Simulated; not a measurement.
## Mn3Si: the effect of functional

Crystal: Mn3Si.

```
CELL_PARAMETERS angstrom
0.00000 2.86100 2.86100
2.86100 0.00000 2.86100
2.86100 2.86100 0.00000
ATOMIC_POSITIONS crystal
Mn 0.75000 0.75000 0.75000
Mn 0.25000 0.25000 0.25000
Mn 0.50000 0.50000 0.50000
Si 0.00000 0.00000 0.00000
```

Alike in all runs:

```yaml
Program: an electronic-structure code
Task: band structure
Potentials_or_basis: all-electron LAPW, scalar-relativistic
Cutoff: 282 eV (chosen from the basis error)
Basis_error_allowed: 0.002 eV/atom
k_mesh: 8 × 8 × 8
Occupations: fermi-dirac, width 0.05 eV
Spin: collinear spin, ferromagnetic start
Starting_moments: "[4.0, 4.0, 4.0, 0.0] μB"
```

```csv
functional,pressure (GPa),moment (μB)
PBEsol,-15.9,1.01
LDA,?,?
r2SCAN,-4.7,1.00
```

Problem. What does the run with functional LDA give?

Solution. Pressure -23.3 GPa; moment 1.04 μB.

Caveats: the starting moments weren't kept.

Wall times with 4 atoms in the input: LDA band structure, 21 s; PBEsol band structure, 23 s; r2SCAN band structure, 4.4 min. They ran on 4 threads of AMD EPYC 7R13 (Zen 3). This isn't a like-for-like benchmark. The hosts were shared with other jobs. The program was a development build.
